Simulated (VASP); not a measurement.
The system is LiBr.

```
Br Li
1.0
     0.00000    2.75065    2.75065
     2.75065    0.00000    2.75065
     2.75065    2.75065    0.00000
Br Li
1 1
Direct
  0.50000 0.50000 0.50000
  0.00000 0.00000 0.00000
```

* Program: VASP 6.6.1
* Task: single point
* Functional: PBE
* Potentials or basis: VASP PAW PBE potentials, release 64 (Br, Li_sv)
* Cutoff: 520 eV
* k mesh: 8 × 8 × 8
* Occupations: fermi-dirac, width 0.05 eV
* Spin: no spin polarisation

On this cell: largest force zero by symmetry; band gap on the k mesh 4.95 eV, direct.

The same run follows on a disturbed copy (atoms moved at random, drawn with an rms of 0.05 Å):

```xyz
2
Lattice="0.0000 2.7506 2.7506 2.7506 0.0000 2.7506 2.7506 2.7506 0.0000" Properties=species:S:1:pos:R:3 pbc="T T T"
Br    2.8055    2.7223    2.7286
Li   -0.0218    0.0482    0.0323
```

Problem. What does the disturbed cell give?

Solution. The energy moves by +1.8 meV/atom; largest force 0.061 eV/Å; band gap on the k mesh 4.94 eV, direct.

Forces in eV/Å, atoms in the order of the input:
```
Br  -0.039  0.039  0.026
Li   0.039 -0.039 -0.026
```

Cost: of two timed runs behind this (PBE single point; inputs of 2 atoms), the shorter took 11 s of wall time and the longer 85 s, on one MPI rank of Intel Xeon 6975P-C (Granite Rapids). Launch command: `mpirun -np 1 vasp_std > vasp.out`. The hosts were shared with other jobs, which can slow a run.
